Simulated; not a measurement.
# ScCuO2: relaxing cell and atoms, part 2 of 2

Wanted: the geometry at rest of ScCuO2 (a database entry, slightly rescaled), relaxing cell and atoms, and its electronic structure there.

DFT, PBE, no spin polarisation, plane waves, PAW. Relaxing cell and atoms. Earlier steps stand in the parts before.

### 3 More of the same log: semilocal partner

The COD cell was measured well above room temperature, so it is larger than a cold one.

The log, continued:

```text
SCF iter   1: F=—  HF=-19800.767272 eV  |F-HF|=—  |Δ(HF+E_count)|=         —  Δρ=2.42e-4  dr2=2.43e-5  ethr=2.93e-8  ⟨swp⟩=2.5  Hψ=4714  notcnv=0
preconditioner: auto → Resta (q_TF=auto, 2.633 Å⁻¹)  ε∞=5.9  [insulator: Δε(μ)=2.413 eV  Ē_g=13.113 eV  σ=0.249 eV  W_gap=1.00  n_scr=38 (ndim 8)  ℏωp=29.1 eV  f_vac=0.017  D(μ)=0.00/eV (n_scr^D=0)  ε∞_Penn≈5.9]
SCF iter   2: F=—  HF=-19800.767036 eV  |F-HF|=—  |Δ(HF+E_count)|=   2.36e-4  Δρ=1.24e-4  dr2=8.36e-6  ethr=2.89e-8  ⟨swp⟩=2.0  Hψ=1752  notcnv=0
SCF iter   3: F=—  HF=-19800.767036 eV  |F-HF|=—  |Δ(HF+E_count)|=   2.92e-7  Δρ=1.12e-4  dr2=6.48e-6  ethr=9.95e-9  ⟨swp⟩=2.0  Hψ=2184  notcnv=0
SCF iter   4: F=-19800.767035 eV  HF=-19800.767035 eV  |F-HF|=2.93e-8  |Δ(HF+E_count)|=   8.03e-7  Δρ=1.73e-5  dr2=2.00e-7  ethr=2.79e-10  ⟨swp⟩=6.9  Hψ=7789  notcnv=0
SCF 5 converged in 4 iterations: F = -19800.767035 eV  dr2 = 2.00e-7
relax step   5: F+E_penalty+E_count = -19800.76703502 eV  Δ(F+E_penalty+E_count) = -1.604e-4 eV  max|allowed force component| = 1.517e-4 eV/Å  Δτ_max = 0.0024 Å  P = +0.001 GPa  Ω = 104.083 Å³  energy of the carried Pulay correction = -5.340e-3 eV  (4 SCF iters, dr2 threshold 2.35e-7 eV, accepted)
Initial wavefunctions: pseudopotential atomic-orbital guess (no wavefunctions were taken with the density)
iter 1 solved again at ethr=9.61e-8 eV; its pass at ethr=3.10e-3 eV (dr2=8.07e-5 eV) is discarded
SCF iter   1: F=—  HF=-19800.772225 eV  |F-HF|=—  |Δ(HF+E_count)|=         —  Δρ=3.09e-4  dr2=5.29e-6  ethr=9.61e-8  ⟨swp⟩=3.2  Hψ=7259  notcnv=0
preconditioner: auto → Resta (q_TF=auto, 2.633 Å⁻¹)  ε∞=5.9  [insulator: Δε(μ)=2.414 eV  Ē_g=13.113 eV  σ=0.249 eV  W_gap=1.00  n_scr=38 (ndim 8)  ℏωp=29.1 eV  f_vac=0.017  D(μ)=0.00/eV (n_scr^D=0)  ε∞_Penn≈5.9]
SCF iter   2: F=—  HF=-19800.772693 eV  |F-HF|=—  |Δ(HF+E_count)|=   4.68e-4  Δρ=1.55e-4  dr2=1.95e-6  ethr=6.30e-9  ⟨swp⟩=2.0  Hψ=2184  notcnv=0
SCF iter   3: F=—  HF=-19800.772895 eV  |F-HF|=—  |Δ(HF+E_count)|=   2.02e-4  Δρ=6.49e-5  dr2=2.48e-7  ethr=2.32e-9  ⟨swp⟩=2.2  Hψ=1675  notcnv=0
SCF iter   4: F=—  HF=-19800.772935 eV  |F-HF|=—  |Δ(HF+E_count)|=   4.02e-5  Δρ=2.88e-5  dr2=5.13e-7  ethr=2.95e-10  ⟨swp⟩=2.0  Hψ=2232  notcnv=0
SCF iter   5: F=—  HF=-19800.772935 eV  |F-HF|=—  |Δ(HF+E_count)|=   1.54e-7  Δρ=3.29e-6  dr2=5.35e-9  ethr=2.95e-10  ⟨swp⟩=2.0  Hψ=2225  notcnv=0
SCF iter   6: F=—  HF=-19800.772935 eV  |F-HF|=—  |Δ(HF+E_count)|=   7.03e-8  Δρ=1.97e-6  dr2=3.25e-9  ethr=6.37e-12  ⟨swp⟩=2.0  Hψ=1739  notcnv=0
SCF iter   7: F=—  HF=-19800.772935 eV  |F-HF|=—  |Δ(HF+E_count)|=  2.36e-10  Δρ=3.17e-7  dr2=3.74e-11  ethr=1.00e-12  ⟨swp⟩=4.6  Hψ=6065  notcnv=0
SCF iter   8: F=-19800.772935 eV  HF=-19800.772935 eV  |F-HF|=1.09e-11  |Δ(HF+E_count)|=  2.22e-10  Δρ=2.83e-7  dr2=5.05e-11  ethr=1.00e-12  ⟨swp⟩=5.0  Hψ=4834  notcnv=0
SCF 6 converged in 8 iterations: F = -19800.772935 eV  dr2 = 5.05e-11
relax step   6: F+E_penalty+E_count = -19800.77293472 eV  Δ(F+E_penalty+E_count) = -5.900e-3 eV  max|allowed force component| = 3.265e-4 eV/Å  Δτ_max = 0.0000 Å  P = +0.094 GPa  Ω = 104.083 Å³  stress off target by 1.11e-1 GPa  SCF on the basis re-selected at this cell (its energy is not comparable with the rows above)  (8 SCF iters)
basis re-selected at this cell: Δ(F+E_penalty+E_count) = -5.900e-3 eV, ΔP = +0.093 GPa vs the last step (what re-selecting the basis moved, of the pressure what is left beyond the Pulay correction that the steps carried, after the strain that the cell walked since its last selection, with what the two solves' SCF thresholds leave and, on support functions, any second-order correction that the steps lacked; it is no measure of the basis error at this ecutwfc). This SCF's stress stands 1.11e-1 GPa from its target on what of the cell is left free (relax.cell.stress_tol is 5.00e-2 GPa) and its largest allowed force component is 3.27e-4 eV/Å (relax.f_tol is 1.00e-2 eV/Å): not within both, so this SCF does not close the relaxation
Crystal: 8 atoms, lattice volume = 104.162 Å³
iter 1 solved again at ethr=2.61e-8 eV; its pass at ethr=3.10e-3 eV (dr2=2.19e-5 eV) is discarded
SCF iter   1: F=—  HF=-19800.772956 eV  |F-HF|=—  |Δ(HF+E_count)|=         —  Δρ=1.32e-4  dr2=1.89e-5  ethr=2.61e-8  ⟨swp⟩=2.0  Hψ=5125  notcnv=0
preconditioner: auto → Resta (q_TF=auto, 2.632 Å⁻¹)  ε∞=5.9  [insulator: Δε(μ)=2.417 eV  Ē_g=13.110 eV  σ=0.249 eV  W_gap=1.00  n_scr=38 (ndim 8)  ℏωp=29.1 eV  f_vac=0.017  D(μ)=0.00/eV (n_scr^D=0)  ε∞_Penn≈5.9]
SCF iter   2: F=—  HF=-19800.772718 eV  |F-HF|=—  |Δ(HF+E_count)|=   2.39e-4  Δρ=1.08e-4  dr2=6.59e-6  ethr=2.25e-8  ⟨swp⟩=2.0  Hψ=2184  notcnv=0
SCF iter   3: F=—  HF=-19800.772716 eV  |F-HF|=—  |Δ(HF+E_count)|=   1.63e-6  Δρ=3.80e-5  dr2=1.98e-6  ethr=7.84e-9  ⟨swp⟩=2.0  Hψ=2184  notcnv=0
SCF iter   4: F=—  HF=-19800.772716 eV  |F-HF|=—  |Δ(HF+E_count)|=   2.99e-7  Δρ=1.13e-5  dr2=1.64e-7  ethr=2.35e-9  ⟨swp⟩=2.0  Hψ=1624  notcnv=0
SCF iter   5: F=—  HF=-19800.772716 eV  |F-HF|=—  |Δ(HF+E_count)|=   1.89e-8  Δρ=7.38e-6  dr2=3.89e-8  ethr=1.96e-10  ⟨swp⟩=2.0  Hψ=1747  notcnv=0
SCF iter   6: F=-19800.772716 eV  HF=-19800.772716 eV  |F-HF|=1.60e-10  |Δ(HF+E_count)|=   5.43e-9  Δρ=1.26e-6  dr2=1.98e-9  ethr=3.66e-11  ⟨swp⟩=6.7  Hψ=6128  notcnv=0
SCF 7 converged in 6 iterations: F = -19800.772716 eV  dr2 = 1.98e-9
relax step   7: F+E_penalty+E_count = -19800.77271593 eV  Δ(F+E_penalty+E_count) = +2.188e-4 eV  max|allowed force component| = 2.853e-5 eV/Å  Δτ_max = 0.0003 Å  P = +0.002 GPa  Ω = 104.162 Å³  energy of the carried Pulay correction = -2.482e-4 eV  (6 SCF iters, dr2 threshold 3.07e-8 eV, accepted)
iter 1 solved again at ethr=7.01e-8 eV; its pass at ethr=3.10e-3 eV (dr2=5.89e-5 eV) is discarded
SCF iter   1: F=—  HF=-19800.773254 eV  |F-HF|=—  |Δ(HF+E_count)|=         —  Δρ=1.18e-5  dr2=4.35e-8  ethr=7.01e-8  ⟨swp⟩=3.2  Hψ=7327  notcnv=0
preconditioner: auto → Resta (q_TF=auto, 2.632 Å⁻¹)  ε∞=5.9  [insulator: Δε(μ)=2.414 eV  Ē_g=13.109 eV  σ=0.249 eV  W_gap=1.00  n_scr=38 (ndim 8)  ℏωp=29.1 eV  f_vac=0.017  D(μ)=0.00/eV (n_scr^D=0)  ε∞_Penn≈5.9]
SCF iter   2: F=—  HF=-19800.773018 eV  |F-HF|=—  |Δ(HF+E_count)|=   2.36e-4  Δρ=9.00e-6  dr2=4.73e-8  ethr=5.18e-11  ⟨swp⟩=3.0  Hψ=2743  notcnv=0
SCF iter   3: F=—  HF=-19800.773018 eV  |F-HF|=—  |Δ(HF+E_count)|=   1.08e-9  Δρ=3.96e-6  dr2=5.12e-9  ethr=5.18e-11  ⟨swp⟩=2.0  Hψ=1533  notcnv=0
SCF iter   4: F=—  HF=-19800.773018 eV  |F-HF|=—  |Δ(HF+E_count)|=   5.30e-9  Δρ=4.81e-6  dr2=1.42e-8  ethr=6.09e-12  ⟨swp⟩=2.0  Hψ=2232  notcnv=0
SCF iter   5: F=—  HF=-19800.773018 eV  |F-HF|=—  |Δ(HF+E_count)|=   1.54e-9  Δρ=5.76e-7  dr2=2.28e-10  ethr=6.09e-12  ⟨swp⟩=2.0  Hψ=2016  notcnv=0
SCF iter   6: F=-19800.773018 eV  HF=-19800.773018 eV  |F-HF|=2.91e-11  |Δ(HF+E_count)|=    0.00e0  Δρ=2.15e-7  dr2=2.38e-11  ethr=1.00e-12  ⟨swp⟩=5.6  Hψ=5111  notcnv=0
SCF 8 converged in 6 iterations: F = -19800.773018 eV  dr2 = 2.38e-11
relax step   8: F+E_penalty+E_count = -19800.77301818 eV  Δ(F+E_penalty+E_count) = -3.022e-4 eV  max|allowed force component| = 6.119e-5 eV/Å  Δτ_max = 0.0000 Å  P = +0.004 GPa  Ω = 104.162 Å³  stress off target by 5.88e-3 GPa  SCF on the basis re-selected at this cell (its energy is not comparable with the rows above)  (6 SCF iters)
basis re-selected at this cell: Δ(F+E_penalty+E_count) = -3.022e-4 eV, ΔP = +0.002 GPa vs the last step (what re-selecting the basis moved, of the pressure what is left beyond the Pulay correction that the steps carried, after the strain that the cell walked since its last selection, with what the two solves' SCF thresholds leave and, on support functions, any second-order correction that the steps lacked; it is no measure of the basis error at this ecutwfc). This SCF's stress stands 5.88e-3 GPa from its target on what of the cell is left free (relax.cell.stress_tol is 5.00e-2 GPa) and its largest allowed force component is 6.12e-5 eV/Å (relax.f_tol is 1.00e-2 eV/Å): within both
SCF converged after 6 iterations
Free energy (F): -19800.773018 eV
Harris-Foulkes:  -19800.773018 eV  (|F-HF|=2.91e-11)
Internal energy: -19800.773018 eV  (E = F + TS)
E sigma→0 (E₀):  -19800.773018 eV
Fermi energy:    10.374350 eV
--- Per-component energies (eV) ---
  E_band       = -1279.562918
  E_kinetic    = 1825.922033
  E_local      = -13299.090871  (includes V_loc(G=0)·N_el)
  E_nonlocal   = 1138.910727
  E_hartree    = 5604.591238
  E_xc         = -683.633480
  E_vxc        = -866.872027  (∫ρ·V_xc dr)
  E_paw        = -5873.944711  (= ΣΔE_a)
  E_vpaw       = -1287.626069  (= ΣTr[D̂ρ^β])
  E_aug_tail   = 0.010340  (compensation charges beyond the density's cutoff)
  E_ewald      = -8513.538295
  E_smearing   = -0.000000  (= −TS)
  E_closure    = 0.000000  (closes the sum)
  Σ components = -19800.773018   (vs F -19800.773018, Δ=0.00e0)
--- Forces (eV/Å), atoms counted from 1 ---
  atom   1  Cu    -0.00000000    -0.00000000     0.00000000
  atom   2  Cu     0.00000000     0.00000000    -0.00000000
  atom   3  Sc     0.00000000     0.00000000     0.00000000
  atom   4  Sc     0.00000000     0.00000000     0.00000000
  atom   5  O     -0.00000000    -0.00000000    -0.00006119
  atom   6  O      0.00000000     0.00000000    -0.00006119
  atom   7  O     -0.00000000    -0.00000000     0.00006119
  atom   8  O      0.00000000     0.00000000     0.00006119
  max |Σ_I F_I| component: 4.05e-18 eV/Å
--- Stress (GPa, compression-positive) ---
        0.005880       0.000000       0.000000
       -0.000000       0.005880      -0.000000
        0.000000      -0.000000       0.000981
  P = ⅓ Tr σ = 0.0042 GPa (0.042 kbar)
--- Band table (eV; the first three rows and the last of 24) ---
  k-point 0: bands = ["-101.9905", "-101.9904", "-59.5714", "-59.5714", "-59.2875", "-59.2875", "-59.2875", "-59.2875", "-39.6333", "-39.6333", "-18.4078", "-18.4057", "-18.0666", "-18.0666", "-18.0666", "-18.0666", "-9.3761", "-9.2073", "-8.3582", "-8.1411", "2.7335", "3.9829", "4.3826", "4.8349", "4.8349", "5.0645", "5.0645", "6.1132", "6.3835", "6.3835", "6.4463", "6.5271", "7.1121", "7.1121", "7.9331", "7.9331", "7.9376", "7.9376", "8.2969", "8.2969", "8.9328", "8.9328", "11.6627", "12.5245", "12.5245", "12.5371", "12.5371", "12.9924", "13.1235", "13.3898", "15.0830"]
  k-point 1: bands = ["-101.9904", "-101.9904", "-59.5714", "-59.5714", "-59.2875", "-59.2875", "-59.2875", "-59.2875", "-39.6333", "-39.6333", "-18.4073", "-18.4062", "-18.0666", "-18.0666", "-18.0666", "-18.0666", "-9.3397", "-9.2564", "-8.2972", "-8.1898", "2.9121", "3.4102", "4.8828", "4.8828", "4.9952", "4.9952", "5.0568", "5.7897", "6.4742", "6.5107", "6.5464", "6.5464", "6.8960", "6.8960", "7.9342", "7.9342", "7.9364", "7.9364", "8.4986", "8.4986", "8.8039", "8.8039", "11.9772", "12.5282", "12.5282", "12.5344", "12.5344", "12.6740", "13.0866", "13.2834", "15.4491"]
  k-point 2: bands = ["-101.9904", "-101.9904", "-59.5713", "-59.5713", "-59.2879", "-59.2879", "-59.2876", "-59.2876", "-39.6269", "-39.6269", "-18.3904", "-18.3885", "-18.1372", "-18.1370", "-18.0780", "-18.0780", "-9.2650", "-9.0947", "-8.4027", "-8.1907", "2.8623", "4.0554", "4.1015", "4.6470", "4.8974", "5.1390", "5.4548", "6.0891", "6.2390", "6.3044", "6.3219", "6.7124", "6.9877", "7.0980", "7.9136", "7.9170", "7.9830", "7.9854", "8.3113", "8.3200", "8.8237", "8.8823", "11.8251", "12.3506", "12.5062", "12.6842", "12.7048", "13.0532", "13.0701", "13.3815", "15.0779"]
  k-point 23: bands = ["-101.9902", "-101.9902", "-59.5710", "-59.5710", "-59.2900", "-59.2900", "-59.2900", "-59.2900", "-39.5709", "-39.5709", "-18.4438", "-18.4438", "-18.4431", "-18.4431", "-18.2349", "-18.2349", "-8.5506", "-8.5506", "-8.3715", "-8.3715", "3.9516", "3.9516", "4.6533", "4.6533", "4.8074", "4.9165", "4.9165", "4.9271", "5.6789", "5.6789", "5.8500", "6.0859", "7.9838", "8.0064", "8.0064", "8.0115", "8.3828", "8.3828", "8.5395", "8.7335", "9.1373", "9.1373", "12.1464", "12.4009", "13.1690", "13.1690", "13.2360", "13.2360", "14.1762", "14.1762", "14.5560"]
--- Relaxed structure (6 steps of the walk, 6 accepted, 2 SCFs on fresh bases) ---
  F+E_penalty+E_count = -19800.77301818 eV   max|allowed force component| = 6.119e-5 eV/Å   (the final SCF, on the basis selected at the relaxed cell)
  cell:  # Å, volume = 104.1624 Å³
    - [3.244330189417496, -2.9069019020450045e-9, -6.41743787557852e-19]
    - [-1.6221650921912971, 2.809672363753782, 3.2087189328096336e-19]
    - [-2.2675017769896903e-18, 5.004648143140693e-33, 11.426951962704727]
  atoms:
    - { symbol: Cu, position: [0.3333333333333334, 0.6666666666666665, 0.25000000000000006] }
    - { symbol: Cu, position: [0.666666666666667, 0.33333333333333337, 0.7500000000000001] }
    - { symbol: Sc, position: [2.6020852139652103e-17, 5.2041704279304205e-18, 7.143014320793366e-21] }
    - { symbol: Sc, position: [2.6020852139652103e-17, 5.2041704279304205e-18, 0.5000000000000001] }
    - { symbol: O, position: [0.3333333333333334, 0.6666666666666665, 0.0890794634314967] }
    - { symbol: O, position: [0.666666666666667, 0.33333333333333337, 0.5890794634314966] }
    - { symbol: O, position: [0.3333333333333334, 0.6666666666666665, 0.4109205365685036] }
    - { symbol: O, position: [0.666666666666667, 0.33333333333333337, 0.9109205365685037] }
--- Löwdin populations: 8 sites ---
  site symbol       q [e]
     0     Cu     18.4031
     1     Cu     18.4031
     2     Sc      9.8488
     3     Sc      9.8488
     4      O      6.8041
     5      O      6.8041
     6      O      6.8041
     7      O      6.8041
  spilling = 0.003331 (of n_electrons = 84.000000)
--- Bader charges: 8 sites ---
  site symbol  charge [e]  shift [e]
     0     Cu      0.5477     0.0053
     1     Cu      0.5478     0.0053
     2     Sc      2.0321     0.0006
     3     Sc      2.0321     0.0006
     4      O     -1.2899     0.0029
     5      O     -1.2899     0.0029
     6      O     -1.2899     0.0029
     7      O     -1.2899     0.0029
  estimated error of the sums over rays = 5.4e-4 e
```

Run time: 1.9 min. Hardware: 2 threads, shared host; peak memory 0.57 GiB.

Step by step:

```csv
step,energy from step 1 (eV/cell),largest force component (eV/Å),pressure (GPa),volume (Å³)
1,0.0000,0.1525,2.45,102.34
2,-0.0077,0.0710,0.64,103.79
3,-0.0091,0.0490,0.08,104.07
4,-0.0092,0.0613,0.09,104.04
5,-0.0094,0.0002,0.00,104.08
6,-0.0153,0.0003,0.09,104.08
7,-0.0151,0.0000,0.00,104.16
8,-0.0154,0.0001,0.00,104.16
```

Step 1 is the start. Steps 6, 8 repeat the geometry before on a plane-wave basis chosen anew for that cell, so the energy can jump there without any move; the table keeps such jumps.

| input's cell | before | after | change |
| --- | --- | --- | --- |
| a (Å) | 3.222 | 3.244 | +0.7 % |
| b (Å) | 3.222 | 3.244 | +0.7 % |
| c (Å) | 11.384 | 11.427 | +0.4 % |
| volume (Å³/atom) | 12.79 | 13.02 | +1.8 % |

The largest move, 0.01 Å, apart from the change of the cell, is shared by several atoms, O8 among them.

### 4 States by energy

Counts of states in windows (eV from the Fermi level; tetrahedra), total and projected:

| from | to | total | Cu d | O p | Sc d |
| --- | --- | --- | --- | --- | --- |
| -5.5 | -5.0 | 4.76 | 0.54 | 3.43 | 0.61 |
| -5.0 | -4.5 | 3.89 | 0.42 | 2.96 | 0.34 |
| -4.5 | -4.0 | 5.34 | 0.74 | 4.19 | 0.19 |
| -4.0 | -3.5 | 1.21 | 0.22 | 0.87 | 0.04 |
| -3.5 | -3.0 | 0.71 | 0.30 | 0.26 | 0.02 |
| -3.0 | -2.5 | 3.07 | 2.69 | 0.13 | 0.04 |
| -2.5 | -2.0 | 5.90 | 5.57 | 0.14 | 0.04 |
| -2.0 | -1.5 | 8.60 | 6.64 | 1.46 | 0.27 |
| -1.5 | -1.0 | 1.70 | 1.21 | 0.24 | 0.04 |
| -1.0 | -0.5 | 0.00 | 0.00 | 0.00 | 0.00 |
| -0.5 | 0.0 | 0.00 | 0.00 | 0.00 | 0.00 |
| 0.0 | 0.5 | 0.00 | 0.00 | 0.00 | 0.00 |
| 0.5 | 1.0 | 0.00 | 0.00 | 0.00 | 0.00 |
| 1.0 | 1.5 | 0.62 | 0.03 | 0.04 | 0.32 |
| 1.5 | 2.0 | 3.02 | 0.23 | 0.28 | 1.54 |

On the mesh the valence top lies at -1.23 eV and the conduction bottom at 1.19 eV on this scale.

### 5 How the electrons are shared

By element, from the tables in the log (a charge is positive for electrons lost): Löwdin charges also hold the electrons that the projection spills.

```csv
element,atoms,Bader charge (e),Bader volume (Å³),Löwdin charge (e)
Cu,2,+0.55,16.9,+0.60
Sc,2,+2.03,8.7,+1.15
O,4,-1.29,13.3,-0.80
```

Löwdin charges rest on a small set of atomic orbitals that misses 0.3 % of the electrons, so they need not add up to the cell's charge and can differ from Bader's even in sign.

### 6 Fields in real space

Maps in the plane spanned by a and b at height 0.250 along c (axes of the input's cell), one cell: a runs left to right (10 points from zero), b bottom to top (10 points), 120° apart. These are the smooth PAW fields, not the true ones near the nuclei.

Valence density. Ten steps from '0' (0.05 e/Å³) to '9' (49.80 e/Å³), finer at the low end (step k begins (100^(k/10) - 1)/99 of the way up):
```
0002332000
0026762000
0269962000
0379730000
1366310000
0222000000
0000000000
0000000000
0000000000
0000010000
```

ELF. Values, 10 rows by 10 columns:
```
0.12 0.17 0.19 0.21 0.23 0.23 0.21 0.19 0.18 0.12
0.16 0.19 0.22 0.36 0.56 0.36 0.22 0.19 0.16 0.11
0.18 0.21 0.36 0.86 0.86 0.36 0.21 0.18 0.13 0.13
0.19 0.23 0.56 0.86 0.56 0.23 0.19 0.16 0.10 0.16
0.20 0.23 0.36 0.36 0.23 0.20 0.17 0.11 0.11 0.17
0.19 0.21 0.22 0.21 0.19 0.17 0.12 0.09 0.12 0.17
0.18 0.19 0.19 0.18 0.16 0.11 0.09 0.09 0.11 0.16
0.16 0.18 0.16 0.13 0.10 0.11 0.12 0.11 0.10 0.13
0.12 0.12 0.11 0.13 0.16 0.17 0.17 0.16 0.13 0.11
0.11 0.12 0.16 0.18 0.19 0.20 0.19 0.18 0.16 0.12
```

Atoms within 0.2 Å of the plane, in fractions of a and b: Cu at (0.33, 0.67).

Along short contacts, where the density is least:

```
contact  length (Å)  minimum at (fraction)  density (e/Å³)   ELF
 Cu1–O5       1.839   deep in a PAW sphere               –     –
 Sc3–O5       2.132                   0.50           0.471  0.16
```

```
fraction  Cu1–O5  Sc3–O5
     0.2    19.7    5.58
     0.3    5.31    2.71
     0.4    1.48   0.891
     0.5   0.827   0.471
     0.6    1.21   0.724
     0.7    2.48     1.7
     0.8    4.75    4.18
```

(Smooth valence density in e/Å³ at fractions of each contact.)

### 7 Summary of results

The summary covers parts 1 to 2.

| quantity | value |
| --- | --- |
| moves | 5 |
| energy gained | 1.1 meV/atom |
| largest move | 0.01 Å (O) |
| space group (0.01 Å), before / after | P6_3/mmc / P6_3/mmc |
| cell | a = 3.244 Å, b = 3.244 Å, c = 11.427 Å, α = 90.00°, β = 90.00°, γ = 120.00° |
| volume | 13.02 Å³/atom (+1.8 %) |
| pressure at the end | 0.00 GPa |
| formation energy (elements from separate runs) | -2.37 eV/atom |
| gap (mesh) | 2.41 eV, indirect |
| least direct gap | 2.48 eV |
| Bader charges | Cu +0.55, Sc +2.03, O -1.29 e |

In words: The volume grew by 1.8 %, and the largest move of an atom is 0.01 Å apart from the change of the cell; the energy fell by 1.1 meV per atom. With 24 symmetry operations imposed, the end may be a saddle point towards distortions that break them. It is gapped: 2.41 eV, with the least direct gap at 2.48 eV; within 0.7 eV of the edges the states project mainly on Cu d (76 %) and O p (16 %) below and Sc d (51 %) and Cu s (14 %) above. Gaps from semilocal functionals tend to lie below the measured ones. Against the elements' reference phases (Cu fcc, Sc hcp, O2 molecule; separate runs with the same functional) the formation energy is -2.37 eV per atom, so it holds against falling apart into elements. By Bader's partition Sc gives up most (+2.03 e) and O takes most (-1.29 e).

Keep in mind: wide smearing.
